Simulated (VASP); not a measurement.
# MgSe in VASP: one cell, several levels of theory, part 2 of 2

VASP 6.6.1, plane waves, PAW. Earlier steps stand in the parts before.

## Step 3: r2SCAN

The input, INCAR:

```
ENCUT = 520.000000
SIGMA = 0.010000
EDIFF = 1.00e-07
ALGO = Normal
METAGGA = R2SCAN
PREC = Accurate
IBRION = -1
ISIF = 2
ISMEAR = 0
NBANDS = 11
NELM = 120
NSW = 0
LASPH = .TRUE.
LCHARG = .FALSE.
LWAVE = .FALSE.
LREAL = .FALSE.
```

The input, KPOINTS:

```
KPOINTS created by Atomic Simulation Environment
0
Gamma
8 8 8
0 0 0
```

The input, KPOINTS_OPT:

```
special points
6
Reciprocal
0.0000000000 0.0000000000 0.0000000000 1
-0.5000000000 -0.5000000000 0.0000000000 1
-0.3750000000 -0.3750000000 0.2500000000 1
-0.3750000000 0.0000000000 0.3750000000 1
0.0000000000 0.0000000000 0.5000000000 1
-0.5000000000 -0.2500000000 0.2500000000 1
```

The input, POSCAR:

```
Mg Se
 1.0000000000000000
     0.0000000000000000    2.9238825210999999    3.0392711870000002
     2.9238825210999999    0.0000000000000000    3.0392711870000002
     2.9238825210999999    2.9238825210999999    0.0000000000000000
 Mg  Se
   1   1
Cartesian
  0.0000000000000000  0.0000000000000000  0.0000000000000000
  1.4619412605499997  1.4619412605499997  1.5196355934999999
```

On the command line:

```sh
mpirun -np 1 vasp_std
```

Standard output, without the iteration lines:

```text
POSCAR found type information on POSCAR MgSe
 POSCAR found :  2 types and       2 ions
 -----------------------------------------------------------------------------
|                                                                             |
|                                                                             |
|     You enforced a specific xc type in the INCAR file but a different       |
|     I HOPE YOU KNOW WHAT YOU ARE DOING!                                     |
|                                                                             |
 -----------------------------------------------------------------------------

 LDA part: xc-table for (None), standard interpolation
 POSCAR, INCAR and KPOINTS ok, starting setup
 FFT: planning ... GRIDC
 FFT: planning ... GRID_SOFT
 FFT: planning ... GRID
 WAVECAR not read
 entering main loop
 Start KPOINTS_OPT (optional k-point list driver)
k-point batch [1-6\6]
```

OSZICAR:

```text
N       E                     dE             d eps       ncg     rms          rms(c)
DAV:   1     0.110989896062E+02    0.11099E+02   -0.34718E+03  1322   0.589E+02
DAV:   2    -0.209683591037E+02   -0.32067E+02   -0.30559E+02  1531   0.957E+01
DAV:   3    -0.228557080941E+02   -0.18873E+01   -0.18849E+01  1615   0.260E+01
DAV:   4    -0.228680183852E+02   -0.12310E-01   -0.12310E-01  1501   0.249E+00
DAV:   5    -0.228681323987E+02   -0.11401E-03   -0.11401E-03  1618   0.237E-01    0.337E+00
DAV:   6    -0.213805276184E+02    0.14876E+01   -0.99243E-01  1364   0.467E+00    0.233E+00
DAV:   7    -0.213844858187E+02   -0.39582E-02   -0.26840E-01  1433   0.231E+00    0.111E+00
DAV:   8    -0.213941455794E+02   -0.96598E-02   -0.99115E-03  1554   0.690E-01    0.125E-01
DAV:   9    -0.213943222810E+02   -0.17670E-03   -0.10841E-03  1581   0.145E-01    0.768E-02
DAV:  10    -0.213944174782E+02   -0.95197E-04   -0.13025E-04  1481   0.934E-02    0.260E-02
DAV:  11    -0.213944187129E+02   -0.12347E-05   -0.30945E-06  1544   0.113E-02    0.379E-03
DAV:  12    -0.213944186911E+02    0.21831E-07   -0.31217E-07  1560   0.301E-03
   1 F= -.21394419E+02 E0= -.21394419E+02  d E =-.529327E-50
       N       E                     dE             ncg
DAV:   1     0.103298900755E+04   -0.14183E+04      140
DAV:   2     0.861080549664E+03   -0.17191E+03      161
DAV:   3     0.852149097995E+03   -0.89315E+01      165
DAV:   4     0.852091487403E+03   -0.57611E-01      164
DAV:   5     0.852090971096E+03   -0.51631E-03      162
DAV:   6     0.852090962035E+03   -0.90608E-05      158
DAV:   7     0.852090961858E+03   -0.17689E-06      165
DAV:   8     0.852090961855E+03   -0.31245E-08      159
```

Parts of OUTCAR:

```text
k-points           NKPTS =     59   k-points in BZ     NKDIM =     59   number of bands    NBANDS=     11

   NELECT =       8.0000    total number of electrons

   dimension x,y,z NGX =    32 NGY =   32 NGZ =   32
   dimension x,y,z NGXF=    64 NGYF=   64 NGZF=   64

  energy-cutoff  :      520.00
  volume of cell :       51.97
      direct lattice vectors                 reciprocal lattice vectors
     0.000000000  2.923882521  3.039271187    -0.171005503  0.171005503  0.164513125
     2.923882521  0.000000000  3.039271187     0.171005503 -0.171005503  0.164513125
     2.923882521  2.923882521  0.000000000     0.171005503  0.171005503 -0.164513125

 k-points in reciprocal lattice and weights: KPOINTS created by Atomic Simulation Env
   0.00000000  0.00000000  0.00000000       0.002
   0.12500000  0.00000000  0.00000000       0.016
   0.25000000  0.00000000  0.00000000       0.016
   0.37500000  0.00000000  0.00000000       0.016
   0.50000000  0.00000000  0.00000000       0.008
   0.12500000  0.12500000  0.00000000       0.004
   0.25000000  0.12500000  0.00000000       0.016
   0.37500000  0.12500000  0.00000000       0.016
[... 51 more k-points ...]

 E-fermi :   0.5725

 k-point     1 :       0.0000    0.0000    0.0000
  band No.  band energies     occupation
      1     -11.6110      2.00000
      2       0.3501      2.00000
      3       0.4700      2.00000
      4       0.4700      2.00000
      5       3.7962      0.00000
      6       8.2225      0.00000
      7       8.2358      0.00000
      8       8.2358      0.00000
      9      11.0309      0.00000
     10      11.7314      0.00000
     11      13.1386      0.00000

 k-point     2 :       0.1250    0.0000    0.0000
  band No.  band energies     occupation
      1     -11.5334      2.00000
      2      -0.3095      2.00000
      3       0.3201      2.00000
      4       0.4200      2.00000
      5       4.5040      0.00000
      6       8.0570      0.00000
      7       8.4028      0.00000
      8       8.4328      0.00000
      9      10.5696      0.00000
     10      11.1034      0.00000
     11      12.9839      0.00000

 k-point     3 :       0.2500    0.0000    0.0000
  band No.  band energies     occupation
      1     -11.3341      2.00000
      2      -1.5296      2.00000
      3       0.1553      2.00000
      4       0.3071      2.00000
      5       5.3141      0.00000
      6       8.1799      0.00000
      7       8.4678      0.00000
      8       8.5922      0.00000
      9      10.7900      0.00000
     10      10.9254      0.00000
     11      12.1641      0.00000

 k-point     4 :       0.3750    0.0000    0.0000
  band No.  band energies     occupation
      1     -11.1144      2.00000
      2      -2.4692      2.00000
      3       0.0074      2.00000
      4       0.2040      2.00000
      5       5.4019      0.00000
      6       7.9745      0.00000
      7       8.3097      0.00000
      8       9.0631      0.00000
      9      12.0428      0.00000
     10      12.1172      0.00000
     11      12.4546      0.00000

 k-point     5 :       0.5000    0.0000    0.0000
  band No.  band energies     occupation
      1     -11.0162      2.00000
      2      -2.8197      2.00000
      3      -0.0502      2.00000
      4       0.1637      2.00000
      5       5.3492      0.00000
      6       7.8239      0.00000
      7       8.1489      0.00000
      8       9.2866      0.00000
      9      12.9731      0.00000
     10      13.7962      0.00000
     11      14.1307      0.00000

 k-point     6 :       0.1250    0.1250    0.0000
  band No.  band energies     occupation
      1     -11.5131      2.00000
      2      -0.3697      2.00000
      3       0.2848      2.00000
      4       0.2848      2.00000
      5       4.7248      0.00000
      6       7.6809      0.00000
      7       8.7070      0.00000
      8       8.7070      0.00000
      9       9.4479      0.00000
     10      11.9825      0.00000
     11      14.0181      0.00000

 k-point     7 :       0.2500    0.1250    0.0000
  band No.  band energies     occupation
      1     -11.3584      2.00000
      2      -1.2376      2.00000
      3       0.0797      2.00000
      4       0.1201      2.00000
      5       5.5565      0.00000
      6       7.4678      0.00000
      7       8.3148      0.00000
      8       9.1057      0.00000
      9       9.8414      0.00000
     10      11.9379      0.00000
     11      13.5075      0.00000

 k-point     8 :       0.3750    0.1250    0.0000
  band No.  band energies     occupation
      1     -11.1434      2.00000
      2      -2.1547      2.00000
      3      -0.2100      2.00000
      4       0.0219      2.00000
      5       5.9182      0.00000
      6       7.3488      0.00000
      7       8.6187      0.00000
      8       8.9586      0.00000
      9      11.2102      0.00000
     10      12.7688      0.00000
     11      12.9875      0.00000

 k-point     9 :       0.5000    0.1250    0.0000
  band No.  band energies     occupation
      1     -10.9955      2.00000
      2      -2.6643      2.00000
      3      -0.4518      2.00000
      4       0.0369      2.00000
      5       5.9508      0.00000
      6       7.1601      0.00000
      7       8.6107      0.00000
      8       9.5959      0.00000
      9      12.2763      0.00000
     10      13.7108      0.00000
     11      13.8035      0.00000

 k-point    10 :      -0.3750    0.1250    0.0000
  band No.  band energies     occupation
      1     -11.0213      2.00000
      2      -2.5669      2.00000
      3      -0.5325      2.00000
      4       0.1555      2.00000
      5       6.0048      0.00000
      6       7.3905      0.00000
      7       8.5090      0.00000
      8       9.2962      0.00000
      9      11.7781      0.00000
     10      12.6644      0.00000
     11      14.3101      0.00000

 k-point    11 :      -0.2500    0.1250    0.0000
  band No.  band energies     occupation
      1     -11.2009      2.00000
      2      -1.9035      2.00000
      3      -0.4067      2.00000
      4       0.3189      2.00000
      5       5.9865      0.00000
      6       7.8495      0.00000
      7       8.3129      0.00000
      8       8.6983      0.00000
      9      10.2824      0.00000
     10      12.4668      0.00000
     11      13.1256      0.00000

 k-point    12 :      -0.1250    0.1250    0.0000
  band No.  band energies     occupation
      1     -11.4105      2.00000
      2      -0.9707      2.00000
      3      -0.0772      2.00000
      4       0.4336      2.00000
      5       5.3036      0.00000
      6       7.7077      0.00000
      7       8.6243      0.00000
      8       8.6569      0.00000
      9      10.1109      0.00000
     10      11.3118      0.00000
     11      13.3507      0.00000

 k-point    13 :       0.2500    0.2500    0.0000
  band No.  band energies     occupation
      1     -11.2618      2.00000
      2      -1.4989      2.00000
      3      -0.1088      2.00000
      4      -0.1088      2.00000
      5       5.5555      0.00000
      6       6.8961      0.00000
      7       8.6262      0.00000
      8       9.9290      0.00000
      9       9.9290      0.00000
     10      12.7305      0.00000
     11      15.6730      0.00000

 k-point    14 :       0.3750    0.2500    0.0000
  band No.  band energies     occupation
      1     -11.0913      2.00000
      2      -2.0433      2.00000
      3      -0.4703      2.00000
      4      -0.2496      2.00000
      5       5.5049      0.00000
      6       6.9836      0.00000
      7       8.6837      0.00000
      8      10.2408      0.00000
      9      11.2874      0.00000
     10      13.4723      0.00000
     11      14.8492      0.00000

 k-point    15 :       0.5000    0.2500    0.0000
  band No.  band energies     occupation
      1     -10.9429      2.00000
      2      -2.3782      2.00000
      3      -1.0224      2.00000
      4      -0.2391      2.00000
      5       5.6835      0.00000
      6       7.5873      0.00000
      7       8.9054      0.00000
      8       9.8653      0.00000
      9      12.0690      0.00000
     10      13.9774      0.00000
     11      14.9692      0.00000

 k-point    16 :      -0.3750    0.2500    0.0000
  band No.  band energies     occupation
      1     -10.9147      2.00000
      2      -2.3538      2.00000
      3      -1.3721      2.00000
      4      -0.0827      2.00000
      5       6.1258      0.00000
      6       7.6989      0.00000
      7       9.3358      0.00000
      8       9.4697      0.00000
      9      11.8205      0.00000
     10      11.8739      0.00000
     11      14.7324      0.00000

[... the tables of k-points 17 to 59 left out ...]

  Total        0.2106353      0.2106353     -0.0689350      0.0000000     -0.0000000      0.0000000
  in kB        6.4941523      6.4941523     -2.1253515      0.0000000     -0.0000000      0.0000000
  external PRESSURE =       3.6209844 kB  Pullay stress =       0.0000000 kB

 POSITION                                       TOTAL-FORCE (eV/Angst)
 -----------------------------------------------------------------------------------
      0.00000      0.00000      0.00000        -0.000000     -0.000000      0.000000
      1.46194      1.46194      1.51964         0.000000      0.000000     -0.000000
 -----------------------------------------------------------------------------------
    total drift:                                0.000004      0.000004      0.000005

  FREE ENERGIE OF THE ION-ELECTRON SYSTEM (eV)
  ---------------------------------------------------
  free  energy   TOTEN  =       -21.3944186911 eV

  energy  without entropy=      -21.3944186911  energy(sigma->0) =      -21.39441869
```

Hardware: 1 MPI rank of Intel Xeon Platinum 8488C, shared host.

The levels at the points of KPOINTS_OPT are read from vasprun.xml.

Band energies at the special points (eV, zero at the top of v, the last band that the electrons fill by count):

```tsv
point	v−1	v	c	c+1
Γ	0.00	0.00	3.33	7.75
X	-1.05	-1.05	3.90	5.68
U	-1.99	-0.81	4.89	7.22
K	-2.02	-1.00	4.71	6.89
L	-0.52	-0.31	4.88	7.35
W	-1.95	-1.45	5.71	7.91
```

r2SCAN gives a direct gap of 3.33 eV at Γ. Pressure: 0.36 GPa; the forces vanish within 0.01 eV/Å.

## Step 4: Results

What follows sums up all 2 parts.

```
 level  gap (eV)  pressure (GPa)  unnamed: gap (eV)  unnamed: pressure (GPa)
   PBE      2.64            1.66              2.65                    1.71
r2SCAN      3.33            0.36              3.34                    0.56
```

What this shows: The gap runs from 2.64 eV (PBE) to 3.33 eV (r2SCAN). The pressure is highest with PBE (1.7 GPa) and lowest with r2SCAN (0.4 GPa), which orders the cells that they would relax to. The two programs agree on the gap within 0.03 eV, far less than the spread between functionals. Each program uses its own PAW datasets and cutoff. VASP's cell holds 8 valence electrons and the unnamed code's 26.

Wall times with 2 atoms in the input: PBE single point, 26 s; r2SCAN single point, 70 s. They ran on one MPI rank of Intel Xeon Platinum 8488C. Each time covers all that its run computed. The machines were shared with other jobs.
